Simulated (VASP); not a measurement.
# InP (P6_3mc) in VASP: notebook

The runs below take InP through single point, with PBEsol.

Program: VASP 6.6.1. These are calculated values, not measurements. Logs are shortened: lines on timing, memory, paths and dates and some standing lists are left out, and cuts for length are marked.

### 1 The structure

It takes space group P6_3mc (No. 186, hexagonal). Conventional cell: a = 4.149 Å, b = 4.149 Å, c = 6.811 Å, α = 90.00°, β = 90.00°, γ = 120.00°. In (site symmetry 3m) has 4 P at 2.54 to 2.55 Å as nearest neighbours. Around P (site symmetry 3m) lie 4 In at 2.54 to 2.55 Å.

Measurements of this composition are mostly on another form, of space group No. 216.

### 2 Single point, PBEsol

The input, INCAR:

```
PREC     = Accurate       # precision mode
ENCUT    = 520            # plane-wave cutoff, eV
EDIFF    = 1E-7           # SCF threshold, eV
ISMEAR   = 0              # smearing method
SIGMA    = 0.05           # smearing width, eV
LREAL    = F              # projectors in reciprocal space
LASPH    = T              # aspherical terms in the spheres
NELM     = 100            # most SCF steps
ALGO     = Normal         # electronic algorithm
ISIF     = 2              # what is computed and relaxed
LWAVE    = F              # write WAVECAR
LCHARG   = T              # write CHGCAR
GGA      = PS             # functional
LELF     = T              # ELF
LVHAR    = T            
NBANDS   = 26             # bands
```

The input, KPOINTS:

```
regular mesh
0
Gamma
  9 9 4
```

The input, POSCAR:

```
InP
1.0
    4.1486853876      0.0000000000      0.0000000000
   -2.0743426938      3.5928669380      0.0000000000
    0.0000000000      0.0000000000      6.8109862059
In P
2 2
Direct
    0.6666666667      0.3333333333      0.5002244452
    0.3333333333      0.6666666667      0.0002244452
    0.6666666667      0.3333333333      0.8747765548
    0.3333333333      0.6666666667      0.3747765548
```

Potentials or basis: VASP PAW PBE potentials, release 64 (In_d, P).

Run with:

```sh
$ cat potpaw_PBE.64/In_d/POTCAR potpaw_PBE.64/P/POTCAR > POTCAR
$ mpirun -np 1 vasp_std > vasp.out
```

OUTCAR:

```text
PREC = Accurate
   ENCUT = 520
   EDIFF = 1E-7
   ISMEAR = 0
   LREAL = F
   LASPH = T
   NELM = 100
   ISIF = 2
   GGA = PS

 ion  position               nearest neighbor table
   1  0.667  0.333  0.500-   4 2.54   4 2.54   4 2.54   3 2.55
   2  0.333  0.667  0.000-   3 2.54   3 2.54   3 2.54   4 2.55
   3  0.667  0.333  0.875-   2 2.54   2 2.54   2 2.54   1 2.55
   4  0.333  0.667  0.375-   1 2.54   1 2.54   1 2.54   2 2.55

  LATTYP: Found a hexagonal cell.
 ALAT       =     4.1486853876
 C/A-ratio  =     1.6417215502

  Lattice vectors:

 A1 = (   4.1486853876,   0.0000000000,   0.0000000000)
 A2 = (  -2.0743426938,   3.5928669380,   0.0000000000)
 A3 = (   0.0000000000,   0.0000000000,   6.8109862059)

Analysis of symmetry for initial positions (statically):
=====================================================================
 Subroutine PRICEL returns:
 Original cell was already a primitive cell.

 Routine SETGRP: Setting up the symmetry group for a
 hexagonal supercell.

 Subroutine GETGRP returns: Found 12 space group operations
 (whereof  6 operations were pure point group operations)
 out of a pool of 24 trial point group operations.

The static configuration has the point symmetry C_3v.
 The point group associated with its full space group is C_6v.

Analysis of symmetry for dynamics (positions and initial velocities):
=====================================================================
 Subroutine PRICEL returns:
 Original cell was already a primitive cell.

 Routine SETGRP: Setting up the symmetry group for a
 hexagonal supercell.

 Subroutine GETGRP returns: Found 12 space group operations
 (whereof  6 operations were pure point group operations)
 out of a pool of 24 trial point group operations.

The dynamic configuration has the point symmetry C_3v.
 The point group associated with its full space group is C_6v.

 Subroutine INISYM returns: Found 12 space group operations
 (whereof  6 operations are pure point group operations),
 and found     1 'primitive' translations

----------------------------------------------------------------------------------------

                                     Primitive cell

  volume of cell :     101.5223

  direct lattice vectors                    reciprocal lattice vectors
     4.148685388  0.000000000  0.000000000     0.241040211  0.139164631  0.000000000
    -2.074342694  3.592866938  0.000000000     0.000000000  0.278329261  0.000000000
     0.000000000  0.000000000  6.810986206     0.000000000  0.000000000  0.146821616

  length of vectors
     4.148685388  4.148685388  6.810986206     0.278329261  0.278329261  0.146821616

  position of ions in fractional coordinates (direct lattice)
     0.666666667  0.333333333  0.500224445
     0.333333333  0.666666667  0.000224445
     0.666666667  0.333333333  0.874776555
     0.333333333  0.666666667  0.374776555

  ion indices of the primitive-cell ions
   primitive index   ion index
                 1           1
                 2           2
                 3           3
                 4           4

----------------------------------------------------------------------------------------

 KPOINTS: regular mesh

Automatic generation of k-mesh.
 Grid dimensions read from file:
 generate k-points for:    9    9    4

 Generating k-lattice:

  Cartesian coordinates                     Fractional coordinates (reciprocal lattice)
     0.026782246  0.015462737  0.000000000     0.111111111  0.000000000  0.000000000
     0.000000000  0.030925473  0.000000000     0.000000000  0.111111111  0.000000000
     0.000000000  0.000000000  0.036705404     0.000000000  0.000000000  0.250000000

  Length of vectors
     0.030925473  0.030925473  0.036705404

  Shift w.r.t. Gamma in fractional coordinates (k-lattice)
     0.000000000  0.000000000  0.000000000

 Subroutine IBZKPT returns following result:
 ===========================================

 Found     36 irreducible k-points:

 Following reciprocal coordinates:
            Coordinates               Weight
  0.000000  0.000000  0.000000      1.000000
  0.111111  0.000000  0.000000      6.000000
  0.222222  0.000000  0.000000      6.000000
  0.333333 -0.000000  0.000000      6.000000
  0.444444  0.000000  0.000000      6.000000
  0.111111  0.111111  0.000000      6.000000
[... 16 lines left out ...]
  0.333333  0.222222  0.250000     24.000000
  0.333333  0.333333  0.250000      4.000000
 [... further k-points ...]
   k-points           NKPTS =     36   k-points in BZ     NKDIM =     36   number of bands    NBANDS=     26
   number of dos      NEDOS =    301   number of ions     NIONS =      4
   total plane-waves  NPLWV =  55296
   dimension x,y,z NGX =    32 NGY =   32 NGZ =   54
   dimension x,y,z NGXF=    64 NGYF=   64 NGZF=  108
   ions per type =               2   2
   NGX,Y,Z   is equivalent  to a cutoff of  12.82, 12.82, 13.18 a.u.
   NGXF,Y,Z  is equivalent  to a cutoff of  25.65, 25.65, 26.36 a.u.
 SYSTEM =  unknown system
   PREC   = accura    normal or accurate (medium, high low for compatibility)
   ISTART =      0    job   : 0-new  1-cont  2-samecut
   ICHARG =      2    charge: 1-file 2-atom 10-const
   ISPIN  =      1    spin polarized calculation?
   LNONCOLLINEAR =      F non collinear calculations
   LSORBIT =      F    spin-orbit coupling
   LASPH  =      T    aspherical Exc in radial PAW
   ENCUT  =  520.0 eV  38.22 Ry    6.18 a.u.   7.71  7.71 12.66*2*pi/ulx,y,z
   NELM   =    100;   NELMIN=  2; NELMDL= -5     # of ELM steps
   EDIFF  = 0.1E-06   stopping-criterion for ELM
   LREAL  =      F    real-space projection
   EDIFFG = 0.1E-05   stopping-criterion for IOM
   NSW    =      0    number of steps for IOM
   IBRION =     -1    ionic relax: 0-MD 1-quasi-New 2-CG
   NFREE  =      0    steps in history (QN), initial steepest desc. (CG)
   ISIF   =      2    stress and relaxation
   ISYM   =      2    0-nonsym 1-usesym 2-fastsym
   POTIM  = 0.5000    time-step for ionic-motion
   TEBEG  =    0.0;   TEEND  =   0.0 temperature during run
   PSTRESS=    0.0 pullay stress
   NELECT =      36.0000    total number of electrons
   NUPDOWN=      -1.0000    fix difference up-down
   EMIN   =  10.00;   EMAX   =-10.00  energy-range for DOS
   EFERMI =   0.00;   METHOD = LEGACY
   ISMEAR =     0;   SIGMA  =   0.05  broadening in eV -4-tet -1-fermi 0-gaus
   EFERMI_NEDOS =   21; number of points for ismear=-14 and -15
   IALGO  =     38    algorithm
   IMIX   =      4    mixing-type and parameters
     AMIX     =   0.40;   BMIX     =  1.00
     AMIX_MAG =   1.60;   BMIX_MAG =  1.00
  volume/ion in A,a.u.               =      25.38       171.28
  Fermi-wavevector in a.u.,A,eV,Ry     =   1.158747  2.189713 18.268455  1.342694
  Thomas-Fermi vector in A             =   2.295346
   LORBIT       =      0    0 simple, 1 ext, 2 COOP (PROOUT), +10 PAW based schemes
   GGA     = PS    functional components
   LHFCALC =     F    Hartree Fock is set to
   AEXX    =    0.0000 exact exchange contribution
   IVDW    =     0    specifies the selected vdW correction
   LEPSILON=     F    determine dielectric tensor
   LRPA    =     F    only Hartree local field effects (RPA)
 non-spin polarized calculation
 Gauss-broadening in eV      SIGMA  =   0.05
  energy-cutoff  :      520.00
  volume of cell :      101.52
 maximum number of plane-waves:      2772
 NGX is ok and might be reduce to    32
   NGX = 15   NGY = 15   NGZ = 25

 number of electron      36.0000004 magnetization

 Free energy of the ion-electron system (eV)
  ---------------------------------------------------
  ext. energy  EPLUGINS =         0.00000000
  ---------------------------------------------------
  free energy    TOTEN  =       -18.29375597 eV

  energy without entropy =      -18.29375597  energy(sigma->0) =      -18.29375597

 E-fermi :   5.3101     XC(G=0):  -9.4352

 val. band max:        5.0447888918   @ k =   0.0000   0.0000   0.0000
 cond. band min:       5.6778477122   @ k =   0.0000   0.0000   0.0000
 fundamental gap:      0.6330588205
 Fermi energy:         5.3100856793

 k-point     1 :       0.0000    0.0000    0.0000
  band No.  band energies     occupation
      1      -9.2529      2.00000
      2      -9.1328      2.00000
      3      -9.1261      2.00000
      4      -9.1261      2.00000
      5      -9.1039      2.00000
      6      -9.1039      2.00000
[... 18 lines left out ...]
     25      10.4434      0.00000
     26      12.5940      0.00000

 k-point     2 :       0.1111    0.0000    0.0000
  band No.  band energies     occupation
      1      -9.2595      2.00000
      2      -9.1433      2.00000
      3      -9.1262      2.00000
      4      -9.1200      2.00000
      5      -9.0967      2.00000
      6      -9.0962      2.00000
[... 18 lines left out ...]
     25      10.8273      0.00000
     26      11.7982      0.00000

 k-point     3 :       0.2222    0.0000    0.0000
  band No.  band energies     occupation
      1      -9.2767      2.00000
      2      -9.1826      2.00000
      3      -9.1135      2.00000
      4      -9.1066      2.00000
      5      -9.0773      2.00000
      6      -9.0771      2.00000
[... 18 lines left out ...]
     25      11.1600      0.00000
     26      11.8004      0.00000

 k-point     4 :       0.3333   -0.0000    0.0000
  band No.  band energies     occupation
      1      -9.2962      2.00000
      2      -9.2252      2.00000
      3      -9.1007      2.00000
      4      -9.0956      2.00000
      5      -9.0568      2.00000
      6      -9.0548      2.00000
[... 18 lines left out ...]
     25      11.7864      0.00000
     26      12.4954      0.00000

 k-point     5 :       0.4444    0.0000    0.0000
  band No.  band energies     occupation
      1      -9.3083      2.00000
      2      -9.2525      2.00000
      3      -9.0934      2.00000
      4      -9.0911      2.00000
      5      -9.0446      2.00000
      6      -9.0400      2.00000
[... 18 lines left out ...]
     25      12.2416      0.00000
     26      13.6845      0.00000

 k-point     6 :       0.1111    0.1111    0.0000
  band No.  band energies     occupation
      1      -9.2707      2.00000
      2      -9.1707      2.00000
      3      -9.1166      2.00000
      4      -9.1110      2.00000
      5      -9.0844      2.00000
      6      -9.0826      2.00000
[... 427 lines left out ...]
 k-point    21 :       0.4444    0.1111    0.2500
  band No.  band energies     occupation
      1      -9.2967      2.00000
      2      -9.2640      2.00000
      3      -9.0876      2.00000
      4      -9.0830      2.00000
      5      -9.0564      2.00000
      6      -9.0493      2.00000
[... 18 lines left out ...]
     25      12.5184      0.00000
     26      13.1018      0.00000

 k-point    22 :       0.2222    0.2222    0.2500
  band No.  band energies     occupation
      1      -9.2842      2.00000
      2      -9.2469      2.00000
      3      -9.0932      2.00000
      4      -9.0857      2.00000
      5      -9.0616      2.00000
      6      -9.0591      2.00000
[... 18 lines left out ...]
     25      11.2477      0.00000
     26      12.2716      0.00000

 k-point    23 :       0.3333    0.2222    0.2500
  band No.  band energies     occupation
      1      -9.2866      2.00000
      2      -9.2647      2.00000
      3      -9.0922      2.00000
      4      -9.0742      2.00000
      5      -9.0588      2.00000
      6      -9.0536      2.00000
[... 18 lines left out ...]
     25      12.0885      0.00000
     26      12.3902      0.00000

 k-point    24 :       0.3333    0.3333    0.2500
  band No.  band energies     occupation
      1      -9.2762      2.00000
      2      -9.2762      2.00000
      3      -9.0940      2.00000
      4      -9.0613      2.00000
      5      -9.0613      2.00000
      6      -9.0572      2.00000
[... 18 lines left out ...]
     25      12.6660      0.00000
     26      12.6673      0.00000

 [... further k-points ...]

------------------------ aborting loop because EDIFF is reached ----------------------------------------

  FORCE on cell =-STRESS in cart. coord.  units (eV):
  Direction    XX          YY          ZZ          XY          YZ          ZX
  --------------------------------------------------------------------------------------
  -------------------------------------------------------------------------------------
  Total       -0.0099158     -0.0099158     -0.0275376      0.0000000      0.0000000      0.0000000
  in kB       -0.1564861     -0.1564861     -0.4345858      0.0000000      0.0000000      0.0000000
  external PRESSURE =      -0.2491860 kB  Pullay stress =       0.0000000 kB

 VOLUME and BASIS-vectors are now :
 -----------------------------------------------------------------------------
  energy-cutoff  :      520.00
  volume of cell :      101.52
      direct lattice vectors                 reciprocal lattice vectors
     4.148685388  0.000000000  0.000000000     0.241040211  0.139164631  0.000000000
    -2.074342694  3.592866938  0.000000000     0.000000000  0.278329261  0.000000000
     0.000000000  0.000000000  6.810986206     0.000000000  0.000000000  0.146821616

 POSITION                                       TOTAL-FORCE (eV/Angst)
 -----------------------------------------------------------------------------------
      2.07434      1.19762      3.40702        -0.000000      0.000000      0.000302
     -0.00000      2.39524      0.00153         0.000000     -0.000000      0.000302
      2.07434      1.19762      5.95809        -0.000000      0.000000     -0.000302
     -0.00000      2.39524      2.55260         0.000000     -0.000000     -0.000302
 -----------------------------------------------------------------------------------
    total drift:                               -0.000000     -0.000000     -0.000109

  FREE ENERGIE OF THE ION-ELECTRON SYSTEM (eV)
  ---------------------------------------------------
  free  energy   TOTEN  =       -18.2937559676 eV

  energy  without entropy=      -18.2937559676  energy(sigma->0) =      -18.29375597
```

Wall time 42 s (1 thread of Intel Xeon 6975P-C (Granite Rapids), shared host); peak memory 0.26 GiB.

Results:

```yaml
Free_energy: -18.2938 eV
Pressure: 0.0 GPa
Band_gap_on_the_k_mesh: 0.63 eV, direct
```

Levels at points of the mesh, in eV from the valence-band top:
| k point | band 14 | band 15 | band 16 | band 17 | band 18 | band 19 | band 20 | band 21 | band 22 | band 23 |
| --- | --- | --- | --- | --- | --- | --- | --- | --- | --- | --- |
| (0.00, 0.00, 0.00) | -1.04 | -1.04 | -0.11 | 0.00 | 0.00 | 0.63 | 1.13 | 3.88 | 3.88 | 4.17 |
| (0.00, 0.00, 0.50) | -3.54 | -0.57 | -0.57 | -0.57 | -0.57 | 1.71 | 1.71 | 4.48 | 4.48 | 4.48 |

Caveat: the PAW data sets were made with another functional, which shifts forces and pressure a little; spin-orbit coupling is left out, which moves the levels of the heavy elements.

### 3 Single point, PBEsol

The input, INCAR:

```
SYSTEM = InP
ALGO     = Fast           ! electronic algorithm
EDIFF    = 1E-6           ! SCF threshold, eV
ENCUT    = 520            ! plane-wave cutoff, eV
GGA      = PS             ! functional
ISIF     = 2              ! what is computed and relaxed
ISMEAR   = 0              ! smearing method
LASPH    = .TRUE.         ! aspherical terms in the spheres
LCHARG   = .FALSE.        ! write CHGCAR
LREAL    = .FALSE.        ! projectors in reciprocal space
LWAVE    = .FALSE.        ! write WAVECAR
NBANDS   = 26             ! bands
NELM     = 100            ! most SCF steps
PREC     = Accurate       ! precision mode
SIGMA    = 0.02           ! smearing width, eV
```

The input, KPOINTS:

```
k-points
0
G
  12 12 6
  0 0 0
```

POSCAR is that of step 2.

Potentials or basis: VASP PAW PBE potentials, release 64 (In_d, P).

Run with:

```sh
$ cat potpaw_PBE.64/In_d/POTCAR potpaw_PBE.64/P/POTCAR > POTCAR
$ mpirun -np 1 vasp_std > vasp.out
```

Wall time 96 s (1 thread of Intel Xeon 6975P-C (Granite Rapids), shared host); peak memory 0.33 GiB.

Results (log left out):

| Property | Result |
| --- | --- |
| Free energy | -18.2949 eV |
| Pressure | -0.1 GPa |
| Band gap on the k mesh | 0.63 eV, direct |

Levels at points of the mesh, in eV from the valence-band top:
| k point | band 16 | band 17 | band 18 | band 19 | band 20 | band 21 |
| --- | --- | --- | --- | --- | --- | --- |
| (0.00, 0.00, 0.00) | -0.11 | 0.00 | 0.00 | 0.63 | 1.13 | 3.88 |
| (0.50, 0.00, 0.00) | -2.35 | -2.00 | -1.01 | 1.74 | 2.46 | 3.57 |
| (0.00, 0.00, 0.50) | -0.57 | -0.57 | -0.57 | 1.71 | 1.71 | 4.48 |
| (0.50, 0.00, 0.50) | -1.84 | -1.78 | -1.78 | 1.66 | 1.66 | 3.20 |

Caveat: the PAW data sets were made with another functional, which shifts forces and pressure a little; spin-orbit coupling is left out, which moves the levels of the heavy elements.
